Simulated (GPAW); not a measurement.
A run of GPAW 26.7.0 is set up as follows.

Contents of run.py:

```python
from ase.dft.bandgap import bandgap
from ase.io import read, write
from ase.units import GPa
from gpaw import GPAW, PW, setup_paths

setup_paths.insert(0, '.')

atoms = read('POSCAR')

calc = GPAW(mode=PW(800),
            xc='PBEsol',
            kpts={'size': (4, 4, 5), 'gamma': True},
            occupations={'name': 'fermi-dirac', 'width': 0.05},
            nbands=55,
            convergence={'density': 1e-05, 'energy': 1e-05},
            maxiter=150,
            txt='gpaw.txt')
atoms.calc = calc
energy = atoms.get_potential_energy()
forces = atoms.get_forces()
stress = atoms.get_stress()
calc.write('gs.gpw')
write('result.traj', atoms)
print(f'Energy: {energy:.6f} eV')
print('Forces (eV/A):')
print(forces.round(4))
print('Stress (GPa):', (stress / GPa).round(3))
print('Fermi level:', round(calc.get_fermi_level(), 4), 'eV')
print(f'Gap: {bandgap(calc)[0]:.4f} eV, direct: {bandgap(calc, direct=True)[0]:.4f} eV')

path = atoms.cell.bandpath('GXMGZRAZ,XR,MA', npoints=80, eps=1e-4)
bs_calc = calc.fixed_density(kpts=path, symmetry='off', nbands=81,
                             convergence={'bands': 'CBM+6.0', 'eigenstates': 1e-6}, txt='bands.txt')
bs = bs_calc.band_structure()
bs.write('bs.json')
print(f'Gap on the path: {bandgap(bs_calc)[0]:.4f} eV')
```

Contents of POSCAR:

```
WO3
1.0
    5.3031000000      0.0000000000      0.0000000000
    0.0000000000      5.3031000000      0.0000000000
    0.0000000000      0.0000000000      3.9348000000
W O
2 6
Direct
    0.0000000000      0.5000000000      0.0664000000
    0.5000000000      0.0000000000      0.9336000000
    0.0000000000      0.5000000000      0.5060000000
    0.5000000000      0.0000000000      0.4940000000
    0.2500000000      0.2500000000      0.0000000000
    0.7500000000      0.2500000000      0.0000000000
    0.7500000000      0.7500000000      0.0000000000
    0.2500000000      0.7500000000      0.0000000000
```

Potentials or basis: PAW data sets generated in the run's folder for this functional, pw.

Run with:

```sh
$ gpaw-setup -f PBEsol O W
$ OMP_NUM_THREADS=1 python run.py
```

Q: Estimate the pressure.

A: 1.4 GPa.

Q: Predict the band gap along the path.

A: 0.52 eV, indirect (least direct gap 0.53 eV).

Stress tensor (GPa, compression positive):
```
0.66 0.00 0.00
0.00 0.66 0.00
0.00 0.00 2.98
```

Caveat: spin-orbit coupling is left out, which moves the levels of the heavy elements; the cell was measured hot, at 1200 K.

Time and hardware: the PBEsol band structure behind this (8 atoms in its input) took 6.4 min (wall time) on one thread of Arm Neoverse V2. The host was shared, so the time is rough.
